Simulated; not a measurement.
Input and command of a calculation (plane waves; scalar-relativistic PAW potentials unless the input names others):

```yaml
crystal:
  lattice:
    - [0.0, 2.6908946369, 2.6908946369]
    - [2.6908946369, 0.0, 2.6908946369]
    - [2.6908946369, 2.6908946369, 0.0]
  atoms:
    - { symbol: Mn, position: [0.0, 0.0, 0.0], spin: 4.6 }
    - { symbol: Se, position: [0.5, 0.5, 0.5], spin: 0.11 }
basis:
  ecutwfc: 420
kpoints:
  mp_grid: { grid: [14, 14, 14] }
hamiltonian:
  xc: pbe
  hubbard: { sites: [{ species: Mn, l: f, u_eff: 30.0 }] }
scf:
  occupations: { method: gaussian, width: 0.1 }
  max_iter: 60
output:
  forces: true
  eigenvalues: true
  stress: true
magnetization:
  spin_polarized: true
```

```bash
dft run input.yaml --threads 1 --pin off --max-ram 2560MiB --backend cpu --events-out ev --progress --plain --runs-dir out
```

Task: Will this input run?

Result: The program refuses it, because of a U on a shell that isn't there (hamiltonian.hubbard: not typed → {"sites": [{"species": "Mn", "l": "f", "u_eff": 30.0}]}). Without that key it is accepted.

Abridged log:
```
Error: inconsistent input (hamiltonian.hubbard.sites[].l, hamiltonian.hubbard.sites[].shell): the file of Mn doesn't list 4f, and it can't be added: PBE doesn't bind the shell 4f of the free atom, whose level lies at +1.09 eV. Type an atom or ion with it (hamiltonian.pseudopotentials.projection_atoms), take another file or name another shell
```